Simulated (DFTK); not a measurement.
## CsH under changes of volume

One of the cells (27.837 Å³/atom); the others are scaled copies at fixed shape and fractional positions:

```
Cs H
1.0
     3.81841    0.00000    0.00000
     0.00000    3.81841    0.00000
     0.00000    0.00000    3.81841
Cs H
1 1
Direct
  0.00000 0.00000 0.00000
  0.50000 0.50000 0.50000
```

The cell comes from a database or a generator and needn't be the stable form of this composition.

```yaml
Program: DFTK 0.8.2
Functional: PBE
Potentials_or_basis: dojo.nc.sr.pbe.v0_4_1.standard.upf (PBE)
Cutoff: 980 eV
k_mesh: 7 × 7 × 7
Occupations: fermi-dirac, width 0.05 eV
Spin: no spin polarisation
```

```tsv
volume (Å³/atom)	energy over the lowest point (meV/atom)	pressure (GPa)	gap on the mesh (eV)
26.166	?	?	?
26.723	5.02	0.9	3.19
27.280	2.35	0.6	3.13
27.837	0.72	0.3	3.07
28.393	0.00	0.1	3.02
28.950	0.11	-0.1	2.97
29.507	0.96	-0.4	2.92
```

Task: What does the run at 26.166 Å³/atom give?

Result: Energy over the lowest point 8.82 meV/atom; pressure 1.3 GPa; gap on the mesh 3.21 eV.

Worked out: A Birch-Murnaghan fit of order 3 (a polynomial in V^(-2/3)) to the other rows has its minimum at 28.59 Å³/atom with B0 = V·E''(V) = 11.7 GPa and B' = 4.6. It gives 8.84 meV/atom at 26.166 Å³/atom, against the run's 8.82, and -dE/dV = 1.3 GPa, against 1.3. A straight line through the other rows of the gap, of slope -2.71 eV per unit of ln V, extrapolates to 3.24 eV, against the run's 3.21.

Energies are extrapolated to zero smearing.

Caveats: spin-orbit coupling is left out, which moves the levels of the heavy elements; an odd mesh through Γ misses points on the zone boundary, where band edges often lie.

Timing: 7 timed runs behind this (PBE single point; inputs of 2 atoms) needed 31 to 33 s of wall time each (median 32 s), on one thread of Intel Xeon Platinum 8488C (Sapphire Rapids). Launch command: `julia --threads=1 run.jl`. The hosts were shared, so the times are rough.
